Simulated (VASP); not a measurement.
# WS2 (Tungstenite) (P6_3/mmc) in VASP: settings compared, part 2 of 2

VASP 6.6.1. Earlier steps stand in the parts before.

### 3 Relaxation of cell and atoms, PBE

INCAR reads:

```
SYSTEM = WS2
PREC = Accurate
ENCUT = 600
EDIFF = 1E-6
ISMEAR = 0
SIGMA = 0.02
LREAL = .False.
LASPH = .True.
NELM = 80
ALGO = Normal
ISIF = 3
LWAVE = .False.
LCHARG = .False.
GGA = PE
IBRION = 2
NSW = 40
EDIFFG = -0.005
KPAR = 2
```

KPOINTS reads:

```
Automatic mesh
0
Gamma
  8 8 4
  0 0 0
```

POSCAR reads:

```
WS2
1.0
    3.1800000000      0.0000000000      0.0000000000
   -1.5900000000      2.7539607840      0.0000000000
    0.0000000000      0.0000000000     12.5000000000
W S
2 4
Direct
    0.6666666667      0.3333333333      0.7500000000
    0.3333333333      0.6666666667      0.2500000000
    0.6666666667      0.3333333333      0.3750000000
    0.3333333333      0.6666666667      0.8750000000
    0.6666666667      0.3333333333      0.1250000000
    0.3333333333      0.6666666667      0.6250000000
```

Potentials or basis: VASP PAW PBE potentials, release 64 (W_sv, S).

Started as:

```console
$ cat potpaw_PBE.64/W_sv/POTCAR potpaw_PBE.64/S/POTCAR > POTCAR
$ mpirun -np 2 vasp_std > vasp.out
```

OUTCAR:

```text
SYSTEM = WS2
   PREC = Accurate
   ENCUT = 600
   EDIFF = 1E-6
   ISMEAR = 0
   LREAL = .False.
   LASPH = .True.
   NELM = 80
   ISIF = 3
   GGA = PE
   IBRION = 2
   NSW = 40
   EDIFFG = -0.005

 ion  position               nearest neighbor table
   1  0.667  0.333  0.750-   4 2.41   6 2.41   4 2.41   6 2.41   4 2.41   6 2.41
   2  0.333  0.667  0.250-   3 2.41   5 2.41   3 2.41   5 2.41   3 2.41   5 2.41
   3  0.667  0.333  0.375-   2 2.41   2 2.41   2 2.41
   4  0.333  0.667  0.875-   1 2.41   1 2.41   1 2.41
   5  0.667  0.333  0.125-   2 2.41   2 2.41   2 2.41
   6  0.333  0.667  0.625-   1 2.41   1 2.41   1 2.41

  LATTYP: Found a hexagonal cell.
 ALAT       =     3.1800000000
 C/A-ratio  =     3.9308176101

  Lattice vectors:

 A1 = (   3.1800000000,   0.0000000000,   0.0000000000)
 A2 = (  -1.5900000000,   2.7539607840,   0.0000000000)
 A3 = (   0.0000000000,   0.0000000000,  12.5000000000)

Analysis of symmetry for initial positions (statically):
=====================================================================
 Subroutine PRICEL returns:
 Original cell was already a primitive cell.

 Routine SETGRP: Setting up the symmetry group for a
 hexagonal supercell.

 Subroutine GETGRP returns: Found 24 space group operations
 (whereof 12 operations were pure point group operations)
 out of a pool of 24 trial point group operations.

The static configuration has the point symmetry D_3d.
 The point group associated with its full space group is D_6h.

Analysis of symmetry for dynamics (positions and initial velocities):
=====================================================================
 Subroutine PRICEL returns:
 Original cell was already a primitive cell.

 Routine SETGRP: Setting up the symmetry group for a
 hexagonal supercell.

 Subroutine GETGRP returns: Found 24 space group operations
 (whereof 12 operations were pure point group operations)
 out of a pool of 24 trial point group operations.

The dynamic configuration has the point symmetry D_3d.
 The point group associated with its full space group is D_6h.

 Subroutine INISYM returns: Found 24 space group operations
 (whereof 12 operations are pure point group operations),
 and found     1 'primitive' translations

----------------------------------------------------------------------------------------

                                     Primitive cell

  volume of cell :     109.4699

  direct lattice vectors                    reciprocal lattice vectors
     3.180000000  0.000000000  0.000000000     0.314465409  0.181556688  0.000000000
    -1.590000000  2.753960784  0.000000000     0.000000000  0.363113377  0.000000000
     0.000000000  0.000000000 12.500000000     0.000000000  0.000000000  0.080000000

  length of vectors
     3.180000000  3.180000000 12.500000000     0.363113377  0.363113377  0.080000000

  position of ions in fractional coordinates (direct lattice)
     0.666666667  0.333333333  0.750000000
     0.333333333  0.666666667  0.250000000
     0.666666667  0.333333333  0.375000000
     0.333333333  0.666666667  0.875000000
     0.666666667  0.333333333  0.125000000
     0.333333333  0.666666667  0.625000000

  ion indices of the primitive-cell ions
   primitive index   ion index
                 1           1
                 2           2
                 3           3
                 4           4
[... 63 lines left out ...]
   NGXF,Y,Z  is equivalent  to a cutoff of  29.28, 29.28, 26.60 a.u.
 SYSTEM =  WS2
   PREC   = accura    normal or accurate (medium, high low for compatibility)
   ISTART =      0    job   : 0-new  1-cont  2-samecut
   ICHARG =      2    charge: 1-file 2-atom 10-const
   ISPIN  =      1    spin polarized calculation?
   LNONCOLLINEAR =      F non collinear calculations
   LSORBIT =      F    spin-orbit coupling
   LASPH  =      T    aspherical Exc in radial PAW
   ENCUT  =  600.0 eV  44.10 Ry    6.64 a.u.   6.35  6.35 24.97*2*pi/ulx,y,z
   NELM   =     80;   NELMIN=  2; NELMDL= -5     # of ELM steps
   EDIFF  = 0.1E-05   stopping-criterion for ELM
   LREAL  =      F    real-space projection
   EDIFFG = -.5E-02   stopping-criterion for IOM
   NSW    =     40    number of steps for IOM
   IBRION =      2    ionic relax: 0-MD 1-quasi-New 2-CG
   NFREE  =      1    steps in history (QN), initial steepest desc. (CG)
   ISIF   =      3    stress and relaxation
   ISYM   =      2    0-nonsym 1-usesym 2-fastsym
   POTIM  = 0.5000    time-step for ionic-motion
   TEBEG  =    0.0;   TEEND  =   0.0 temperature during run
   PSTRESS=    0.0 pullay stress
   NELECT =      52.0000    total number of electrons
   NUPDOWN=      -1.0000    fix difference up-down
   EMIN   =  10.00;   EMAX   =-10.00  energy-range for DOS
   EFERMI =   0.00;   METHOD = LEGACY
   ISMEAR =     0;   SIGMA  =   0.02  broadening in eV -4-tet -1-fermi 0-gaus
   EFERMI_NEDOS =   21; number of points for ismear=-14 and -15
   IALGO  =     38    algorithm
   IMIX   =      4    mixing-type and parameters
     AMIX     =   0.40;   BMIX     =  1.00
     AMIX_MAG =   1.60;   BMIX_MAG =  1.00
  volume/ion in A,a.u.               =      18.24       123.12
  Fermi-wavevector in a.u.,A,eV,Ry     =   1.277353  2.413847 22.199688  1.631631
  Thomas-Fermi vector in A             =   2.409958
   LORBIT       =      0    0 simple, 1 ext, 2 COOP (PROOUT), +10 PAW based schemes
   GGA     = PE    functional components
   LHFCALC =     F    Hartree Fock is set to
   AEXX    =    0.0000 exact exchange contribution
   IVDW    =     0    specifies the selected vdW correction
   LEPSILON=     F    determine dielectric tensor
   LRPA    =     F    only Hartree local field effects (RPA)
 conjugate gradient relaxation of ions
 non-spin polarized calculation
 Gauss-broadening in eV      SIGMA  =   0.02
  energy-cutoff  :      600.00
  volume of cell :      109.47
 maximum number of plane-waves:      3680
 NGX is ok and might be reduce to    28
   NGX = 13   NGY = 13   NGZ = 49

--------------------------------------- Ionic step        1  -------------------------------------------

 number of electron      51.9999998 magnetization

 Free energy of the ion-electron system (eV)
  ---------------------------------------------------
  ext. energy  EPLUGINS =         0.00000000
  ---------------------------------------------------
  free energy    TOTEN  =       -47.28258233 eV

  energy without entropy =      -47.28258233  energy(sigma->0) =      -47.28258233

------------------------ aborting loop because EDIFF is reached ----------------------------------------

  FORCE on cell =-STRESS in cart. coord.  units (eV):
  Direction    XX          YY          ZZ          XY          YZ          ZX
  --------------------------------------------------------------------------------------
  -------------------------------------------------------------------------------------
  Total        1.1401152      1.1401152      2.3885357      0.0000000      0.0000000      0.0000000
  in kB       16.6864692     16.6864692     34.9580683      0.0000000      0.0000000      0.0000000
  external PRESSURE =      22.7770022 kB  Pullay stress =       0.0000000 kB
[... 101 lines left out ...]
  FREE ENERGIE OF THE ION-ELECTRON SYSTEM (eV)
  ---------------------------------------------------
  free  energy   TOTEN  =       -47.2942499962 eV

  energy  without entropy=      -47.2942499962  energy(sigma->0) =      -47.29425000

 E-fermi :   5.8451     XC(G=0): -10.0293

 val. band max:        5.5625667235   @ k =   0.0000   0.0000   0.0000
 cond. band min:       7.2395123496   @ k =   0.1250   0.1250   0.0000
 fundamental gap:      1.6769456261
 Fermi energy:         5.8450501401

 k-point     1 :       0.0000    0.0000    0.0000
  band No.  band energies     occupation
      1     -68.7039      2.00000
      2     -68.7039      2.00000
      3     -32.9438      2.00000
      4     -32.9438      2.00000
      5     -32.7825      2.00000
      6     -32.7825      2.00000
[... 805 lines left out ...]
     30       8.0954      0.00000
     31       9.1917      0.00000

 [... further k-points ...]

[... ionic steps 4 to 34 ...]

--------------------------------------- Ionic step       35  -------------------------------------------

 number of electron      51.9999999 magnetization

------------------------ aborting loop because EDIFF is reached ----------------------------------------
[... 75 lines left out ...]
--------------------------------------- Ionic step       37  -------------------------------------------

 number of electron      51.9999999 magnetization

 Free energy of the ion-electron system (eV)
  ---------------------------------------------------
  ext. energy  EPLUGINS =         0.00000000
  ---------------------------------------------------
  free energy    TOTEN  =       -47.35929464 eV

  energy without entropy =      -47.35929464  energy(sigma->0) =      -47.35929464

 E-fermi :   5.3785     XC(G=0):  -9.7362

 val. band max:        5.0863748396   @ k =   0.0000   0.0000   0.0000
 cond. band min:       6.8312582295   @ k =   0.1250   0.1250   0.0000
 fundamental gap:      1.7448833899
 Fermi energy:         5.3784520534

 k-point     1 :       0.0000    0.0000    0.0000
  band No.  band energies     occupation
      1     -69.1873      2.00000
      2     -69.1873      2.00000
      3     -33.4145      2.00000
      4     -33.4145      2.00000
      5     -33.2714      2.00000
      6     -33.2714      2.00000
[... 840 lines left out ...]
  FREE ENERGIE OF THE ION-ELECTRON SYSTEM (eV)
  ---------------------------------------------------
  free  energy   TOTEN  =       -47.3592946371 eV

  energy  without entropy=      -47.3592946371  energy(sigma->0) =      -47.35929464

 reached required accuracy - stopping structural energy minimisation
```

It took 16 min on 2 MPI ranks of Intel Xeon Platinum 8488C (Sapphire Rapids), shared host; peak memory 0.34 GiB.

Results:

- Free energy: -47.3593 eV
- Relaxed volume: 21.09 Å³/atom
- Relaxed cell: a = 3.188 Å, b = 3.188 Å, c = 14.377 Å, α = 90.00°, β = 90.00°, γ = 120.00°
- Space group after relaxing (to 0.05 Å): P6_3/mmc (No. 194)
- Energy gained by relaxing: 12.8 meV/atom
- Ionic steps: 37
- Pressure after relaxing: 0.0 GPa
- Band gap on the k mesh: 1.74 eV, indirect (least direct gap 2.23 eV)

The path:
```csv
step,energy change (eV),largest force (eV/Å),pressure (GPa),volume (Å³)
1,0.0000,0.1312,2.28,109.47
2,0.0317,0.7253,-4.04,113.63
3,-0.0117,0.1756,0.03,110.87
4,-0.0179,0.1697,0.01,111.31
5,-0.0336,0.1498,0.08,112.62
6,-0.0539,0.1008,0.39,115.22
7,-0.0651,0.0548,1.51,120.34
8,-0.0693,0.0075,0.94,121.23
9,-0.0728,0.1509,-0.34,123.34
10,-0.0728,0.1304,-0.16,123.03
11,-0.0743,0.0966,-0.13,123.25
12,-0.0758,0.0261,-0.06,123.69
13,-0.0758,0.0070,-0.04,123.81
14,-0.0758,0.0040,-0.01,123.83
15,-0.0758,0.0005,-0.03,123.86
16,-0.0759,0.0022,-0.02,123.84
17,-0.0759,0.0090,0.05,123.78
18,-0.0759,0.0074,0.03,123.79
19,-0.0759,0.0044,0.02,123.81
20,-0.0759,0.0065,0.02,123.80
21,-0.0759,0.0072,0.02,123.80
22,-0.0759,0.0074,0.03,123.79
23,-0.0759,0.0095,0.02,123.82
24,-0.0759,0.0161,-0.02,123.89
25,-0.0759,0.0295,-0.10,124.04
26,-0.0759,0.0289,-0.09,124.04
27,-0.0760,0.0289,-0.08,124.05
28,-0.0760,0.0294,-0.10,124.07
29,-0.0760,0.0294,-0.09,124.11
30,-0.0760,0.0291,-0.10,124.19
31,-0.0761,0.0292,-0.09,124.34
32,-0.0763,0.0283,-0.09,124.66
33,-0.0765,0.0260,-0.07,125.29
34,-0.0767,0.0179,-0.04,126.55
35,-0.0766,0.0267,0.15,126.41
36,-0.0767,0.0006,0.04,126.50
37,-0.0767,0.0005,-0.01,126.56
```

Final structure:
```yaml
crystal:
  lattice:
    - [3.18828, 0.00000, 0.00000]
    - [-1.59414, 2.76113, 0.00000]
    - [0.00000, 0.00000, 14.37694]
  atoms:
    - { symbol: W, position: [0.66667, 0.33333, 0.75000] }
    - { symbol: W, position: [0.33333, 0.66667, 0.25000] }
    - { symbol: S, position: [0.66667, 0.33333, 0.35927] }
    - { symbol: S, position: [0.33333, 0.66667, 0.85927] }
    - { symbol: S, position: [0.66667, 0.33333, 0.14073] }
    - { symbol: S, position: [0.33333, 0.66667, 0.64073] }
```

Levels at points of the mesh, in eV from the valence-band top:
```
           k point  band 22  band 23  band 24  band 25  band 26  band 27  band 28  band 29  band 30  band 31
(0.00, 0.00, 0.00)    -1.85    -1.84    -1.84    -0.51     0.00     2.64     2.64     2.64     2.64     2.78
(0.50, 0.00, 0.00)    -2.36    -1.52    -1.50    -1.17    -1.15     2.60     2.60     3.01     3.08     3.66
(0.00, 0.00, 0.50)    -1.85    -1.85    -1.85    -0.21    -0.21     2.64     2.64     2.64     2.64     2.79
(0.50, 0.00, 0.50)    -2.37    -1.51    -1.51    -1.16    -1.16     2.60     2.60     3.05     3.05     3.80
```

Caveat: the volume moved by over 15 % at a fixed basis, so the end points are rough; spin-orbit coupling is left out, which moves the levels of the heavy elements; this functional lacks dispersion, which binds the layers, so the pressure and a relaxed spacing across them are unreliable, and here the layers came unbound; the volume moved by +16 % from the deposited cell, more than functionals usually miss. As with any semilocal functional, this PBE gap is likely too small.

### 4 Single point, PBE

INCAR reads:

```
PREC     = Accurate       # precision mode
ENCUT    = 650            # plane-wave cutoff, eV
EDIFF    = 1E-7           # SCF threshold, eV
ISMEAR   = 0              # smearing method
SIGMA    = 0.05           # smearing width, eV
LREAL    = F              # projectors in reciprocal space
LASPH    = T              # aspherical terms in the spheres
NELM     = 120            # most SCF steps
ALGO     = Normal         # electronic algorithm
ISIF     = 2              # what is computed and relaxed
LWAVE    = F              # write WAVECAR
LCHARG   = F              # write CHGCAR
LDIPOL   = T            
IDIPOL   = 3            
DIPOL    = 0.5 0.5 0.500
GGA      = PE             # functional
NBANDS   = 24             # bands
LVHAR    = T            
LVACPOTAV= T
```

KPOINTS reads:

```
regular mesh
0
Gamma
  10 10 1
```

POSCAR reads:

```
WS2
1.0
    3.1800000000      0.0000000000      0.0000000000
   -1.5900000000      2.7539607800      0.0000000000
    0.0000000000      0.0000000000     21.1250000000
S W
2 1
Direct
    0.3333333333      0.6666666667      0.4260355030
    0.3333333333      0.6666666667      0.5739644970
    0.6666666667      0.3333333333      0.5000000000
```

Potentials or basis: VASP PAW PBE potentials, release 64 (S, W_sv).

Started as:

```console
$ cat potpaw_PBE.64/S/POTCAR potpaw_PBE.64/W_sv/POTCAR > POTCAR
$ mpirun -np 1 vasp_std > vasp.out
```

OUTCAR:

```text
PREC = Accurate
   ENCUT = 650
   EDIFF = 1E-7
   ISMEAR = 0
   LREAL = F
   LASPH = T
   NELM = 120
   ISIF = 2
   GGA = PE

 Found     14 irreducible k-points:

 Following reciprocal coordinates:
            Coordinates               Weight
  0.000000  0.000000  0.000000      1.000000
  0.100000  0.000000  0.000000      6.000000
  0.200000  0.000000  0.000000      6.000000
  0.300000  0.000000  0.000000      6.000000
  0.400000  0.000000  0.000000      6.000000
  0.500000  0.000000  0.000000      3.000000
   k-points           NKPTS =     14   k-points in BZ     NKDIM =     14   number of bands    NBANDS=     24
[... 246 lines left out ...]
  --------------------------------------------------------------------------------------
  -------------------------------------------------------------------------------------
  Total        0.4882760      0.4882760      0.6998761     -0.0000000      0.0000000      0.0000000
  in kB        4.2285782      4.2285782      6.0610819     -0.0000000      0.0000000      0.0000000
  external PRESSURE =       4.8394128 kB  Pullay stress =       0.0000000 kB

 VOLUME and BASIS-vectors are now :
 -----------------------------------------------------------------------------
  energy-cutoff  :      650.00
  volume of cell :      185.00
      direct lattice vectors                 reciprocal lattice vectors
     3.180000000  0.000000000  0.000000000     0.314465409  0.181556689  0.000000000
    -1.590000000  2.753960780  0.000000000     0.000000000  0.363113377  0.000000000
     0.000000000  0.000000000 21.125000000     0.000000000  0.000000000  0.047337278

 POSITION                                       TOTAL-FORCE (eV/Angst)
 -----------------------------------------------------------------------------------
     -0.00000      1.83597      9.00000        -0.000000      0.000000     -0.225453
     -0.00000      1.83597     12.12500        -0.000000     -0.000000      0.225453
      1.59000      0.91799     10.56250         0.000000      0.000000     -0.000000
 -----------------------------------------------------------------------------------
    total drift:                               -0.000000      0.000000     -0.000000

  FREE ENERGIE OF THE ION-ELECTRON SYSTEM (eV)
  ---------------------------------------------------
  free  energy   TOTEN  =       -23.6723022573 eV

  energy  without entropy=      -23.6723022573  energy(sigma->0) =      -23.67230226

 vacuum level on the upper side and lower side of the slab         3.606         3.606
```

It took 97 s on 1 thread of Intel Xeon Platinum 8488C (Sapphire Rapids), shared host; peak memory 0.39 GiB.

These settings aren't checked as converged: the numbers below hold their error.

Results:

```
Free energy                            : -23.6723 eV
Largest force                          : 0.225 eV/Å
Band gap on the k mesh                 : 2.04 eV, indirect (least direct gap 2.17 eV)
Ionisation potential of the upper face : 5.72 eV
```

Caveat: spin-orbit coupling is left out, which moves the levels of the heavy elements.

### 5 The reference run

An earlier run on the cell as given: functional PBEsol; potentials or basis VASP PAW PBE potentials, release 64 (W_sv, S); cutoff 520 eV; k mesh 10 × 10 × 3; occupations fermi-dirac, width 0.05 eV; no spin polarisation.

- Pressure: -2.6 GPa
- Largest force: 0.133 eV/Å
- Band gap on the k mesh: 1.09 eV, indirect (least direct gap 2.08 eV)

### 6 The runs side by side

```tsv
task	level	cell	k mesh	cutoff (eV)	smearing	ladder	gap on the mesh (eV)	pressure (GPa)	relaxed volume (Å³/atom)	largest force (eV/Å)
relaxation of cell and atoms	PBEsol	relaxed	8 × 8 × 4	600	gaussian 0.02 eV	gaps	1.21	0.1	17.93	0.02
relaxation of cell and atoms	PBE	relaxed	8 × 8 × 4	600	gaussian 0.02 eV	gaps	1.74	0.0	21.09	-
single point	PBEsol	as given	10 × 10 × 3	520	fermi-dirac 0.05 eV	free	1.09	-2.6	-	0.13
```

Alike in all rows: potentials or basis VASP PAW PBE potentials, release 64 (W_sv, S); no spin polarisation.

Caveats: spin-orbit coupling is left out, which moves the levels of the heavy elements; the PAW data sets were made with another functional, which shifts forces and pressure a little (some runs); this functional lacks dispersion, which binds the layers, so the pressure and a relaxed spacing across them are unreliable (some runs); the volume moved by over 15 % at a fixed basis, so the end points are rough (some runs); this functional lacks dispersion, which binds the layers, so the pressure and a relaxed spacing across them are unreliable, and here the layers came unbound (some runs); the volume moved by +16 % from the deposited cell, more than functionals usually miss (some runs); an odd mesh through Γ misses points on the zone boundary, where band edges often lie (some runs).

Total energies depend on the potentials used, so only differences within one code and one set of settings carry meaning.
